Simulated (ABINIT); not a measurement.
# CaF2 (Fluorite) (Fm-3m) in ABINIT: single point with WC

Aim: the single point of CaF2 (Fluorite) with WC.

Everything below comes from runs of ABINIT 10.8.3 (patched build). Logs are shortened: lines on timing, memory, paths and dates and some standing lists are left out, and cuts for length are marked. The log counts tension as positive stress, the text compression.

### Step 1. The cell of the first run

The structure is cubic, space group Fm-3m (No. 225). Conventional cell: a = 5.388 Å, b = 5.388 Å, c = 5.388 Å, α = 90.00°, β = 90.00°, γ = 90.00°. Ca (site symmetry m-3m) is surrounded by 8 F at 2.33 Å. F (site symmetry -43m) is surrounded by 4 Ca at 2.33 Å.

### Step 2. Single point, WC (cell squeezed)

run.abi reads:

```
pp_dirpath "./"
pseudos "Ca.upf, F.upf"

acell 3*1.0
rprim
     0.0000000000     5.0910923874     5.0910923874
     5.0910923874     0.0000000000     5.0910923874
     5.0910923874     5.0910923874     0.0000000000
ntypat 2
znucl 20 9
natom 3
typat 1 2 2
xred
     0.0000000000     0.0000000000     0.0000000000
     0.7500000000     0.7500000000     0.7500000000
     0.2500000000     0.2500000000     0.2500000000
chkprim 0
chksymtnons 0
tolsym 1.0e-6

ecut 979.609905 eV

kptopt 1
ngkpt 6 6 6
nshiftk 1
shiftk 0.0 0.0 0.0

ixc 23

nband 16
occopt 3
tsmear 0.05 eV

nstep 100
tolvrs 1.0e-10

iomode 3
prtwf 0
prtden 0
prteig 0
prtebands 0
prtvol 2
```

Potentials or basis: PseudoDojo NC SR PBEsol v0.4 stringent.

The run is started by

```sh
$ abinit run.abi > log 2>&1
```

run.abo:

```text
.Version 10.8.3 of ABINIT
 Symmetries : space group Fm -3 m (#225); Bravais cF (face-center cubic)
================================================================================
 Values of the parameters that define the memory need of the present run
     intxc =       0    ionmov =       0      iscf =       7    lmnmax =       6
     lnmax =       6     mgfft =      40  mpssoang =       3    mqgrid =    3001
     natom =       3  nloc_mem =       1    nspden =       1   nspinor =       1
    nsppol =       1      nsym =      48    n1xccc =    2501    ntypat =       2
    occopt =       3   xclevel =       2
       mpw =        2746          nfft =       64000          nkpt =          16
================================================================================
================================================================================

--------------------------------------------------------------------------------
------------- Echo of variables that govern the present computation ------------
--------------------------------------------------------------------------------
 -outvars: echo values of preprocessed input variables --------
            acell      1.0000000000E+00  1.0000000000E+00  1.0000000000E+00 Bohr
              amu      4.00780000E+01  1.89984032E+01
          chkprim           0
      chksymtnons           0
             ecut      3.60000000E+01 Hartree
              ixc          23
         kptrlatt        6    0    0      0    6    0      0    0    6
          kptrlen      4.31993514E+01
            natom           3
            nband          16
            ngfft          40      40      40
             nkpt          16
            nstep         100
             nsym          48
           ntypat           2
           occopt           3
           prtden           0
        prtebands           0
           prteig           0
           prtvol           2
            prtwf           0
            rprim      0.0000000000E+00  5.0910923874E+00  5.0910923874E+00
                       5.0910923874E+00  0.0000000000E+00  5.0910923874E+00
                       5.0910923874E+00  5.0910923874E+00  0.0000000000E+00
          spgroup         225
           tolsym      1.00000000E-06
           tolvrs      1.00000000E-10
           tsmear      1.83746611E-03 Hartree
            typat      1  2  2
           xangst      0.0000000000E+00  0.0000000000E+00  0.0000000000E+00
                       4.0411351023E+00  4.0411351023E+00  4.0411351023E+00
                       1.3470450341E+00  1.3470450341E+00  1.3470450341E+00
            xcart      0.0000000000E+00  0.0000000000E+00  0.0000000000E+00
                       7.6366385811E+00  7.6366385811E+00  7.6366385811E+00
                       2.5455461937E+00  2.5455461937E+00  2.5455461937E+00
             xred      0.0000000000E+00  0.0000000000E+00  0.0000000000E+00
                       7.5000000000E-01  7.5000000000E-01  7.5000000000E-01
                       2.5000000000E-01  2.5000000000E-01  2.5000000000E-01
            znucl       20.00000    9.00000

================================================================================

 chkinp: Checking input parameters for consistency.

================================================================================
== DATASET  1 ==================================================================

--- !DatasetInfo
iteration_state: {dtset: 1, }
dimensions: {natom: 3, nkpt: 16, mband: 16, nsppol: 1, nspinor: 1, nspden: 1, mpw: 2746, }
cutoff_energies: {ecut:  36.0, pawecutdg:  -1.0, }
electrons: {nelect:   2.40000000E+01, charge:   0.00000000E+00, occopt:   3.00000000E+00, tsmear:   1.83746611E-03, }
meta: {optdriver: 0, ionmov: 0, optcell: 0, iscf: 7, paral_kgb: 0, }
...

 Exchange-correlation functional for the present dataset will be:
  GGA: Wu Cohen functional - ixc=23
  Z. Wu and R. E. Cohen, PRB 73, 235116 (2006)

 Real(R)+Recip(G) space primitive vectors, cartesian coordinates (Bohr,Bohr^-1):
 R(1)=  0.0000000  5.0910924  5.0910924  G(1)= -0.0982107  0.0982107  0.0982107
 R(2)=  5.0910924  0.0000000  5.0910924  G(2)=  0.0982107 -0.0982107  0.0982107
 R(3)=  5.0910924  5.0910924  0.0000000  G(3)=  0.0982107  0.0982107 -0.0982107
 Unit cell volume ucvol=  2.6391430E+02 bohr^3
 Angles (23,13,12)=  6.00000000E+01  6.00000000E+01  6.00000000E+01 degrees

 getcut: wavevector=  0.0000  0.0000  0.0000  ngfft=  40  40  40
         ecut(hartree)=     36.000   => boxcut(ratio)=   2.05692

--- Pseudopotential description ------------------------------------------------
- pspini: atom type   1  psp file is ./Ca.upf
12 -116133 2 -1 1746                          pspcod,pspxc,lmax,lloc,mmax
     nproj     2     2     2

- pspini: atom type   2  psp file is ./F.upf
[... 79 lines left out ...]
  5.76E-16 3.30E-15 2.44E-15 2.23E-15 7.15E-11 1.83E-09 1.54E-07 5.94E-05
   0.3333  0.0000  0.0000    1  4.95530E-05 kpt; spin; max resid(k); each band:
  3.00E-15 3.66E-15 6.11E-16 1.16E-15 1.21E-15 4.65E-15 2.82E-16 4.25E-16
  3.24E-15 3.58E-15 2.23E-15 2.15E-15 6.90E-09 9.55E-09 1.85E-07 4.96E-05
   0.5000  0.0000  0.0000    1  1.91619E-05 kpt; spin; max resid(k); each band:
  1.52E-15 4.35E-15 3.72E-16 1.20E-15 1.32E-15 5.73E-15 6.80E-16 4.38E-16
  2.05E-15 2.79E-15 2.19E-15 2.18E-15 1.25E-09 2.74E-08 5.77E-06 1.92E-05
   0.1667  0.1667  0.0000    1  8.71327E-05 kpt; spin; max resid(k); each band:
  3.51E-15 2.30E-15 1.11E-16 1.20E-15 1.21E-15 2.51E-15 8.59E-16 4.74E-16
  4.83E-16 2.11E-15 1.72E-15 1.66E-15 9.92E-11 5.28E-08 5.85E-08 8.71E-05
   0.3333  0.1667  0.0000    1  6.25450E-05 kpt; spin; max resid(k); each band:
  3.15E-15 3.49E-15 8.13E-16 1.57E-15 1.62E-15 3.98E-15 1.43E-15 7.91E-16
[... 16 lines left out ...]
  -0.3333  0.3333  0.0000    1  3.32882E-06 kpt; spin; max resid(k); each band:
  1.87E-15 3.47E-15 2.95E-15 1.76E-15 3.98E-15 3.86E-15 1.85E-15 2.45E-15
  3.04E-15 3.36E-16 2.32E-15 7.31E-16 2.04E-09 2.40E-07 1.16E-06 3.33E-06
   0.5000  0.5000  0.0000    1  1.94539E-07 kpt; spin; max resid(k); each band:
  1.70E-15 4.11E-15 2.08E-16 2.02E-15 2.01E-15 3.83E-15 1.40E-15 2.80E-15
  2.96E-15 6.60E-16 6.36E-16 9.95E-16 2.21E-11 1.95E-07 2.75E-08 3.87E-10
   0.5000  0.3333  0.1667    1  4.54150E-05 kpt; spin; max resid(k); each band:
  1.82E-15 3.81E-15 1.92E-15 1.57E-15 2.91E-15 4.16E-15 2.35E-15 1.80E-15
  1.39E-15 1.39E-15 1.18E-15 9.66E-16 4.56E-09 1.84E-07 4.54E-05 6.02E-06
  -0.3333  0.3333  0.1667    1  4.68166E-06 kpt; spin; max resid(k); each band:
  1.71E-15 3.58E-15 2.83E-15 1.74E-15 3.43E-15 4.29E-15 1.57E-15 2.87E-15
  1.02E-15 1.94E-15 8.44E-16 1.84E-15 6.83E-09 1.83E-06 4.21E-07 4.68E-06
  -0.3333  0.5000  0.1667    1  2.61056E-05 kpt; spin; max resid(k); each band:
  2.04E-15 3.84E-15 2.26E-15 2.01E-15 3.35E-15 4.15E-15 1.81E-15 2.96E-15
  2.90E-15 2.26E-15 1.37E-16 6.50E-16 5.90E-09 6.16E-06 8.96E-06 2.61E-05
 reduced coordinates (array xred) for    3 atoms
       0.000000000000      0.000000000000      0.000000000000
       0.750000000000      0.750000000000      0.750000000000
       0.250000000000      0.250000000000      0.250000000000
 rms dE/dt=  3.1299E-27; max dE/dt=  5.3853E-27; dE/dt below (all hartree)
    1       0.000000000000      0.000000000000      0.000000000000
    2       0.000000000000     -0.000000000000     -0.000000000000
    3      -0.000000000000     -0.000000000000      0.000000000000

 cartesian coordinates (angstrom) at end:
    1      0.00000000000000     0.00000000000000     0.00000000000000
    2      4.04113510227919     4.04113510227919     4.04113510227919
    3      1.34704503409306     1.34704503409306     1.34704503409306

 cartesian forces (hartree/bohr) at end:
    1     -0.00000000000000     0.00000000000000     0.00000000000000
    2      0.00000000000000     0.00000000000000    -0.00000000000000
    3     -0.00000000000000    -0.00000000000000     0.00000000000000
 frms,max,avg= 5.4319563E-28 9.1674858E-28   0.000E+00  0.000E+00  0.000E+00 h/b

 cartesian forces (eV/Angstrom) at end:
    1     -0.00000000000000     0.00000000000000     0.00000000000000
    2      0.00000000000000     0.00000000000000    -0.00000000000000
    3     -0.00000000000000    -0.00000000000000     0.00000000000000
 frms,max,avg= 2.7932242E-26 4.7141107E-26   0.000E+00  0.000E+00  0.000E+00 e/A
 length scales=  1.000000000000  1.000000000000  1.000000000000 bohr
              =  0.529177210544  0.529177210544  0.529177210544 angstroms
 Fermi (or HOMO) energy (hartree) =   0.18388   Average Vxc (hartree)=  -0.37384
 Eigenvalues (hartree) for nkpt=  16  k points:
 kpt#   1, nband= 16, wtk=  0.00463, kpt=  0.0000  0.0000  0.0000 (reduced coord)
  -1.25961   -0.67981   -0.64856   -0.56186   -0.56186   -0.56186   -0.03313   -0.03313
  -0.03313    0.04010    0.04010    0.04010    0.32425    0.39246    0.39246    0.47459
      occupation numbers for kpt#   1
   2.00000    2.00000    2.00000    2.00000    2.00000    2.00000    2.00000    2.00000
   2.00000    2.00000    2.00000    2.00000    0.00000    0.00000    0.00000    0.00000
 kpt#   2, nband= 16, wtk=  0.03704, kpt=  0.1667  0.0000  0.0000 (reduced coord)
  -1.25921   -0.68253   -0.65159   -0.56233   -0.56233   -0.55701   -0.02829   -0.02829
  -0.02425    0.02853    0.03531    0.03531    0.34949    0.39485    0.39485    0.46881
      occupation numbers for kpt#   2
   2.00000    2.00000    2.00000    2.00000    2.00000    2.00000    2.00000    2.00000
   2.00000    2.00000    2.00000    2.00000    0.00000    0.00000    0.00000    0.00000
 kpt#   3, nband= 16, wtk=  0.03704, kpt=  0.3333  0.0000  0.0000 (reduced coord)
  -1.25842   -0.68551   -0.66029   -0.56327   -0.56327   -0.54676   -0.01712   -0.01712
  -0.00707    0.00954    0.02471    0.02471    0.39402    0.39944    0.39944    0.45770
      occupation numbers for kpt#   3
   2.00000    2.00000    2.00000    2.00000    2.00000    2.00000    2.00000    2.00000
[... 64 lines left out ...]
      occupation numbers for kpt#  14
   2.00000    2.00000    2.00000    2.00000    2.00000    2.00000    2.00000    2.00000
   2.00000    2.00000    2.00000    2.00000    0.00000    0.00000    0.00000    0.00000
 kpt#  15, nband= 16, wtk=  0.11111, kpt= -0.3333  0.3333  0.1667 (reduced coord)
  -1.25763   -0.68127   -0.67664   -0.56569   -0.55168   -0.54662   -0.03117   -0.02962
   0.00460    0.01137    0.03672    0.03858    0.36860    0.41215    0.42275    0.43124
      occupation numbers for kpt#  15
   2.00000    2.00000    2.00000    2.00000    2.00000    2.00000    2.00000    2.00000
   2.00000    2.00000    2.00000    2.00000    0.00000    0.00000    0.00000    0.00000
 kpt#  16, nband= 16, wtk=  0.05556, kpt= -0.3333  0.5000  0.1667 (reduced coord)
  -1.25750   -0.68718   -0.67128   -0.56666   -0.55649   -0.54071   -0.04556   -0.02393
  -0.00200    0.02218    0.03765    0.04731    0.36059    0.41469    0.42014    0.43693
      occupation numbers for kpt#  16
   2.00000    2.00000    2.00000    2.00000    2.00000    2.00000    2.00000    2.00000
   2.00000    2.00000    2.00000    2.00000    0.00000    0.00000    0.00000    0.00000
 Total charge density [el/Bohr^3]
)     Maximum=    1.4527E+00  at reduced coord.    0.7500    0.7750    0.8000
)Next maximum=    1.4527E+00  at reduced coord.    0.6750    0.7750    0.8000
)     Minimum=    1.0481E-03  at reduced coord.    0.5000    0.5000    0.5000
)Next minimum=    1.0625E-03  at reduced coord.    0.5000    0.5000    0.4750
   Integrated=    2.4000E+01

--- !EnergyTerms
iteration_state     : {dtset: 1, }
comment             : Components of total free energy in Hartree
kinetic             :  4.57491641850999E+01
hartree             :  2.19149067281285E+01
xc                  : -1.83617814194064E+01
Ewald energy        : -6.08483646881064E+01
psp_core            :  2.02406589480362E+00
local_psp           : -7.65556338626906E+01
non_local_psp       : -2.06804829025744E+00
internal            : -8.81456914524289E+01
'-kT*entropy'       :  1.87990621797807E-15
total_energy        : -8.81456914524289E+01
total_energy_eV     : -2.39856645603111E+03
band_energy         : -8.50523367535968E+00
...

 Cartesian components of stress tensor (hartree/bohr^3)
  sigma(1 1)= -3.94263532E-06  sigma(3 2)=  0.00000000E+00
  sigma(2 2)= -3.94263532E-06  sigma(3 1)=  0.00000000E+00
  sigma(3 3)= -3.94263532E-06  sigma(2 1)=  0.00000000E+00

-Cartesian components of stress tensor (GPa)         [Pressure=  1.1600E-01 GPa]
- sigma(1 1)= -1.15996336E-01  sigma(3 2)=  0.00000000E+00
- sigma(2 2)= -1.15996336E-01  sigma(3 1)=  0.00000000E+00
- sigma(3 3)= -1.15996336E-01  sigma(2 1)=  0.00000000E+00

== END DATASET(S) ==============================================================
================================================================================

 -outvars: echo values of variables after computation  --------
            acell      1.0000000000E+00  1.0000000000E+00  1.0000000000E+00 Bohr
           etotal     -8.8145691452E+01
            fcart     -4.2311472953E-28  1.4103824318E-28  1.4103824318E-28
                       8.4622945907E-28  1.4103824318E-28 -9.1674858066E-28
                      -4.2311472953E-28 -2.8207648636E-28  7.7571033748E-28
            rprim      0.0000000000E+00  5.0910923874E+00  5.0910923874E+00
                       5.0910923874E+00  0.0000000000E+00  5.0910923874E+00
                       5.0910923874E+00  5.0910923874E+00  0.0000000000E+00
           strten     -3.9426353180E-06 -3.9426353180E-06 -3.9426353180E-06
                       0.0000000000E+00  0.0000000000E+00  0.0000000000E+00
           xangst      0.0000000000E+00  0.0000000000E+00  0.0000000000E+00
                       4.0411351023E+00  4.0411351023E+00  4.0411351023E+00
                       1.3470450341E+00  1.3470450341E+00  1.3470450341E+00
             xred      0.0000000000E+00  0.0000000000E+00  0.0000000000E+00
                       7.5000000000E-01  7.5000000000E-01  7.5000000000E-01
                       2.5000000000E-01  2.5000000000E-01  2.5000000000E-01
 Calculation completed.
```

Run time: 21 s. Hardware: 1 thread of Arm Neoverse V2, shared host; peak memory 0.08 GiB.

Results:

```
Free energy                                           : -2398.5665 eV
Pressure                                              : 0.1 GPa
Band gap on the k mesh                                : 7.47 eV, indirect (least direct gap 7.73 eV)
Valence electrons inside the program's atomic spheres : Ca 7.59; F 7.08
```

Caveat: the potentials were made for another functional, which shifts forces and pressure. A k mesh can miss the band edges.
